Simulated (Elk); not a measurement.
## A series in volume per atom on GdZn

All results are calculated (Elk 11.2.3 patched). All-electron APW+lo DFT of a crystal at fixed atoms; charges and moments inside the muffin-tin spheres and between them, moments signed along the start.

Cell of the first row (space group Pm-3m, No. 221):
```
GdZn
1.0
      3.5354     0.0000     0.0000
      0.0000     3.5354     0.0000
      0.0000     0.0000     3.5354
Gd Zn
1 1
Direct
  0.00000 0.00000 0.00000
  0.50000 0.50000 0.50000
```

Settings of every row: method all-electron APW+lo; functional PBE; relativity scalar; k mesh 8x8x8; filling fermi-dirac; smearing width 0.0816 eV; radius times cutoff 8; density cutoff 16 1/bohr; wave l max 10; potential l max 7; inner l max 3; radial mesh scale 2; empty states per atom 8; radial step 4; loop limit 120; seed field 0.5 atomic units; point nuclei yes; added local orbitals none.

Atom:
| element | start moment (sign of the seed field) | sphere radius (Å) |
| --- | --- | --- |
| Gd | 1 | 1.4817 |
| Zn | 0 | 1.27 |

Limits: a known weakness of the program can leave such a cell on a higher state; few empty states for spin; no spin-orbit coupling on heavy atoms; open f shell, the state may not be the lowest; the cell comes from a prototype or a list of computed structures and needn't be the stable phase; with one magnetic atom in the cell only parallel moments are possible.

| row | volume per atom (Å³) | cell moment (bohr magneton) | interstitial moment (bohr magneton) | interstitial charge (electrons) |
| --- | --- | --- | --- | --- |
| 1 | 22.095 | 7.352 | 0.254 | 2.9171 |
| 2 | 22.555 | 7.342 | 0.257 | 2.9589 |
| 3 | 23.015 | 7.332 | 0.259 | 2.9982 |
| 4 | 23.476 | ? | ? | ? |
| 5 | 23.936 | 7.312 | 0.264 | 3.0698 |

Question: what cell moment should row 4 give?

Worked fit of cell moment. Take t = volume per atom − 23, in Å³. The shown rows have t = -0.905, -0.445, 0.015, 0.936. Their means are -0.09975 and 7.3345 bohr magneton; the sums about the means are S_tt = 1.854 and S_ty = -0.04027, whose ratio is the slope. Least squares give cell moment = 7.3323 − 0.0217 × t bohr magneton. All shown rows lie on it to the printed digit. The withheld row has t = 0.476, so the fit gives 7.3323 − 0.0217 × (0.476) = 7.322 bohr magneton.

The calculation gave 7.322 bohr magneton. The fit meets it to the printed digit.

The other values of row 4: interstitial moment 0.262 bohr magneton; interstitial charge 3.0350 electrons.

Cost: 5 timed runs behind this (inputs of 2 atoms) took 2.1 to 2.9 min of wall time each (median 2.4 min), on one thread (processor not recorded).
